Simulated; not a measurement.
# Convergence of HfS with the plane-wave cutoff

Level of theory: DFT PBE, scalar-relativistic, plane waves, PAW.

```xyz
2
Lattice="3.3572 0.0244 -0.0150 -1.6574 2.9429 0.0011 -0.0152 -0.0075 3.4045" Properties=species:S:1:pos:R:3 pbc="T T T"
Hf   -0.0329   -0.0392    0.0417
S     1.5898    1.0200    1.6910
```

The Γ-centred k-mesh is 10×10×8, the occupation rule is Gaussian smearing, 0.1 eV and the spin treatment is unpolarised. The valence charge of the PAW sets is Hf 26, S 6.

The atoms stay fixed while the plane-wave cutoff is varied. ΔE is the energy extrapolated to zero smearing, less that of the reference run (600 eV). The cell was strained and its atoms displaced at random, so that forces don't vanish. Spin–orbit coupling is left out. Pressure is positive in compression and holds a correction for the finite cutoff (Pulay stress).

Times are rough; the reference took 36 s on 1 thread of Intel(R) Xeon(R) Processor @ 2.70GHz, on a shared host, peak memory 0.72 GiB.

| cutoff (eV) | ΔE (meV/atom) | P (GPa) | largest change of a force component (eV/Å) | plane waves at Γ | wall time (s) |
| --- | --- | --- | --- | --- | --- |
| 200 | 3023 | 0.79 | 0.020 | 211 | 16 |
| 250 | 512 | 4.06 | 0.006 | 315 | 13 |
| 300 | 53.3 | 4.03 | 0.003 | 405 | 13 |
| 350 | 4.39 | 4.04 | 0.002 | 519 | 16 |
| 420 | 0.83 | 3.95 | 0.000 | 659 | 22 |
| 600 | 0.00 | 3.94 | 0.000 | 1141 | 36 |